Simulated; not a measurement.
# ZrGeSe: further runs on the relaxed cell

The task here is to estimate one member of a computed series from the others.

Program: an electronic-structure code. Level of theory: DFT PBEsol, scalar-relativistic, plane waves, PAW. These are calculated values, not measurements.

**The system as given**

The structure is tetragonal, space group P4/nmm (No. 129). Conventional cell: a = 3.681 Å, b = 3.681 Å, c = 8.268 Å, α = 90.00°, β = 90.00°, γ = 90.00°. Around Zr (site symmetry 4mm) lie 5 Se at 2.78 to 2.95 Å and 4 Ge at 2.85 Å. Ge (site symmetry -4m2) has 4 Ge at 2.60 Å and 4 Zr at 2.85 Å in its first shell of neighbours. Se (site symmetry 4mm) has 5 Zr at 2.78 to 2.95 Å in its first shell of neighbours.

As a file:

```
CELL_PARAMETERS angstrom
3.68056 0.00000 0.00000
0.00000 3.68056 0.00000
0.00000 0.00000 8.26831
ATOMIC_POSITIONS crystal
Zr 0.00000 0.50000 0.26310
Zr 0.50000 0.00000 0.73690
Ge 0.00000 0.00000 0.00000
Ge 0.50000 0.50000 0.00000
Se 0.00000 0.50000 0.61995
Se 0.50000 0.00000 0.38005
```

This cell was relaxed beforehand with the same method: volume 18.67 Å³/atom, gap on the mesh none (metal).

The first run:

Contents of input.yaml:

```yaml
crystal:
  lattice:
    - [3.6433849703, 0.0, 0.0]
    - [0.0, 3.6433849703, 0.0]
    - [0.0, 0.0, 8.1847827771]
  atoms:
    - { symbol: Zr, position: [0.0, 0.5, 0.2630991691] }
    - { symbol: Zr, position: [0.5, 0.0, 0.7369008309] }
    - { symbol: Ge, position: [0.0, 0.0, 0.0] }
    - { symbol: Ge, position: [0.5, 0.5, 0.0] }
    - { symbol: Se, position: [0.0, 0.5, 0.6199509358] }
    - { symbol: Se, position: [0.5, 0.0, 0.3800490642] }
basis:
  ecutwfc: 420
kpoints:
  mp_grid: { grid: [10, 10, 4] }
hamiltonian:
  xc: pbesol
scf:
  occupations: { method: gaussian, width: 0.1 }
output:
  forces: true
  stress: true
  eigenvalues: true
relax:
  adjacent_minimum: "off"
  f_tol: 0.01
  max_steps: 30
  cell: { stress_tol: 0.1, fix: [volume] }
```

Run with:

```sh
> dft run input.yaml --threads 1 --pin off --max-ram 2560MiB --backend cpu --events-out ev --progress --plain --runs-dir out
```

Among the steps run: The cell scaled to 0.97 of its volume; Volume × 1.03; Volume × 0.94; Point at V/V0 = 1.06; Point at V/V0 = 0.91; The cell scaled to 1.10 of its volume; Point at V/V0 = 0.88.

One of the session's tables, all rows but one given; the rest of the session is left out.

It belongs to the step «Equation of state». 

| volume (Å³/atom) | energy above the lowest point (meV/atom) | pressure (GPa) |
| --- | --- | --- |
| 16.428 | 124.3 | 20.00 |
| 16.988 | ? | ? |
| 17.548 | 27.5 | 8.35 |
| 18.108 | 6.5 | 3.83 |
| 18.668 | 0.0 | 0.00 |
| 19.228 | 5.8 | -3.22 |
| 19.788 | 21.7 | -5.85 |
| 20.535 | 51.7 | -5.34 |

Estimate the missing values for volume (Å³/atom) = 16.988.

Worked estimate for «energy above the lowest point (meV/atom)». A straight line through the neighbours (16.428, 124.3) and (17.548, 27.5) gives 124.3 + (27.5 − 124.3) × (16.988 − 16.428) / (17.548 − 16.428) = 75.9; a parabola fitted to 3 rows on both sides gives 66.8.

The run gave: energy above the lowest point (meV/atom): 65.8; pressure (GPa): 13.69. In «energy above the lowest point (meV/atom)» the line misses by +10.1 and the parabola by +1.0.

Wall-clock times with 6 atoms in the input, where recorded: PBEsol fixed-volume relaxation (7 runs), 92 s to 5.7 min each on one thread of Arm Neoverse V1; PBEsol cell relaxation, 2.8 min on one thread of Arm Neoverse V2. This isn't a like-for-like benchmark. The hosts were shared, so the times are rough. The program was a development build.
